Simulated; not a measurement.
**A sublattice moved along a line in MgTl**

Computed with DFT PBEsol, scalar-relativistic, plane waves, PAW. Settings: plane waves to 420 eV, k-mesh 14×14×14 (Γ-centred), Gaussian smearing 0.15 eV. Spin–orbit coupling is left out, which can shift energies with elements as heavy as these. No spin polarisation. Energies are free energies at this smearing, counted from the undisturbed cell; pressure is positive in compression.

The starting cell (as given, not relaxed at this level; it stands at -0.6 GPa, and it needn't be the usual structure):

```yaml
crystal:
  lattice:
    - [3.63500, 0.00000, 0.00000]
    - [0.00000, 3.63500, 0.00000]
    - [0.00000, 0.00000, 3.63500]
  atoms:
    - { symbol: Mg, position: [0.00000, 0.00000, 0.00000] }
    - { symbol: Tl, position: [0.50000, 0.50000, 0.50000] }
```

Every Tl atom is moved by x along the Cartesian unit vector (-0.577, -0.577, -0.577); the cell and all other atoms stay fixed. The cell is metallic on the mesh throughout.

```csv
x (Å),ΔE (meV/cell),force along x on the moved atoms (eV/Å),pressure (GPa)
-0.1000,?,?,-0.5
-0.0500,2.1,0.09,-0.6
0.0000,0.0,0.00,-0.6
0.0750,4.8,-0.13,-0.6
```

Q: Give the withheld values.

A: ΔE (meV/cell) at x (Å) = -0.1000: 8.6; force along x on the moved atoms (eV/Å) at x (Å) = -0.1000: 0.17.

Run times: 4 of the runs behind this (PBEsol single point; inputs of 2 atoms) needed 4.9 to 22 s of wall time each, on one thread of Arm Neoverse V1 (where recorded). Launch command of the longest: `dft run input.yaml --threads 1 --pin off --max-ram 1228MiB --backend cpu --events-out ev --progress --plain --runs-dir out`. Some hosts were shared, and the program was a development build.
